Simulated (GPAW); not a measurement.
C:

```xyz
8
Lattice="2.5221 0.0000 0.0000 -1.2611 2.1842 0.0000 0.0000 0.0000 8.2371" Properties=species:S:1:pos:R:3 pbc="T T T"
C     1.2611    0.7281    6.9501
C     0.0000    1.4561    2.8315
C     1.2611    0.7281    5.4056
C     0.0000    1.4561    1.2870
C     0.0000    0.0000    7.4649
C     0.0000    0.0000    3.3463
C     0.0000    0.0000    4.8908
C     0.0000    0.0000    0.7722
```

This is a hexagonal form of diamond, not graphite.

```yaml
Program: GPAW 26.7.0
Task: relaxation of cell and atoms
Functional: r2SCAN
Dispersion: D4
Potentials_or_basis: GPAW PAW data sets (gpaw-data 1.2.1)
Cutoff: 800 eV
Basis: pw
k_mesh: 7 × 7 × 2
Occupations: fermi-dirac, width 0.05 eV
Spin: no spin polarisation
```

At the start: pressure -4.7 GPa; volume 5.67 Å³/atom.

Task: Where does the relaxation end?

Result: Over 7 steps the energy falls by 3.2 meV/atom and the volume is 5.61 Å³/atom (-1.1 %); space group P6_3/mmc (No. 194, to 0.05 Å).

Step by step:
```
step  energy change (eV)  largest force (eV/Å)  pressure (GPa)  volume (Å³)
   1              0.0000                0.3603           -4.69        45.38
   2             -0.0115                0.0954           -4.33        45.34
   3             -0.0157                0.0640           -3.68        45.27
   4             -0.0190                0.1327           -2.73        45.17
   5             -0.0238                0.1505           -0.85        44.98
   6             -0.0252                0.0726            0.08        44.89
   7             -0.0256                0.0109            0.17        44.88
```

Final structure:
```
C
1.0
     2.50445    0.00000    0.00000
    -1.25223    2.16892    0.00000
     0.00000    0.00000    8.26202
C
8
Direct
  0.66667 0.33333 0.84452
  0.33333 0.66667 0.34452
  0.66667 0.33333 0.65548
  0.33333 0.66667 0.15548
  0.00000 0.00000 0.90709
  0.00000 0.00000 0.40709
  0.00000 0.00000 0.59291
  0.00000 0.00000 0.09291
```

Caveat: the k mesh is coarse; the real-space grid changes only in steps as the cell moves; the PAW data sets were made with another functional, which shifts forces and pressure a little.

The r2SCAN+D4 cell relaxation behind this (8 atoms in its input) took 13 min (wall time) on one thread of Intel Xeon at 2.7 GHz. The host was shared with other jobs.
